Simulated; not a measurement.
How much do the gradients of BaBiO₃ depend on the method?

Cell: an entry of the Crystallography Open Database (COD) whose atoms were relaxed with PBE, the cell held.

```cif
data_BaBiO3
_symmetry_space_group_name_H-M 'C2/m'
_symmetry_Int_Tables_number 12
_cell_length_a 10.6206
_cell_length_b 6.1322
_cell_length_c 6.1851
_cell_angle_alpha 90.000
_cell_angle_beta 125.388
_cell_angle_gamma 90.000
loop_
_atom_site_label
_atom_site_type_symbol
_atom_site_symmetry_multiplicity
_atom_site_Wyckoff_symbol
_atom_site_fract_x
_atom_site_fract_y
_atom_site_fract_z
Ba Ba 4 i 0.2493 0.0000 0.7411
Bi3 Bi 2 a 0.0000 0.0000 0.0000
Bi4 Bi 2 d 0.5000 0.0000 0.5000
O5 O 4 i 0.2593 0.0000 0.1786
O7 O 8 j 0.4550 0.7564 0.6949
```

One atom of each set is listed; the run and its k-mesh use a cell of 10 atoms with edges of 6.13, 6.13, 6.19 Å.

First run. Computed with an electronic-structure code: DFT, PBE, plane waves and PAW, scalar-relativistic, 420 eV cutoff, Γ-centred 9×9×9 k-points, Fermi–Dirac smearing 0.05 eV.

```json
{"site": "Ba", "V_zz (10²¹ V/m²)": "-7.39", "η": "0.63"}
{"site": "Bi3", "V_zz (10²¹ V/m²)": "-1.86", "η": "0.26"}
{"site": "Bi4", "V_zz (10²¹ V/m²)": "-1.62", "η": "0.03"}
{"site": "O5", "V_zz (10²¹ V/m²)": "10.84", "η": "0.05"}
{"site": "O7", "V_zz (10²¹ V/m²)": "10.76", "η": "0.02"}
```

Second run. The same atoms and settings, except that the functional is r2SCAN and the cutoff is 500 eV.

(1) Given the first result, estimate the second.

Results:

(1) 

| site | V_zz | η | change of V_zz |
| --- | --- | --- | --- |
| Ba | -7.68 | 0.63 | -0.29 |
| Bi3 | -1.81 | 0.16 | +0.05 |
| Bi4 | -1.71 | 0.03 | -0.09 |
| O5 | 11.13 | 0.06 | +0.29 |
| O7 | 11.02 | 0.02 | +0.26 |

The largest change of V_zz is on Ba, from -7.39 to -7.68. In per cent, |V_zz| changes by +4 on Ba, -3 to +6 on Bi, +2 to +3 on O (all sites that start above 0.5).

Spin–orbit coupling is left out, which by the program's warning shifts gradients at and beside heavy atoms such as Bi by some per cent, and by up to a factor of two.
For the first run: At this cell the principal stresses reach 5 GPa in size with PBE, which can matter for small gradients. With a gap of 0.18 eV under a smearing of 0.05 eV the band edges are partly filled, so small gradients can hang on the smearing and the k-mesh.
For the second run: With a gap of 0.3 eV under a smearing of 0.05 eV the band edges are partly filled, so small gradients can hang on the smearing and the k-mesh.

Timing: of two timed runs behind this (inputs of 10 atoms), the shorter took 33 s of wall time and the longer 87 s, on 4 threads of Intel Xeon 6975P-C (Granite Rapids). Launch command: `dft run input.yaml --threads 4 --pin off --max-ram 10240MiB --backend cpu --events-out ev --progress --plain --runs-dir out`. The hosts were shared, so the times are rough. The program was a development build.
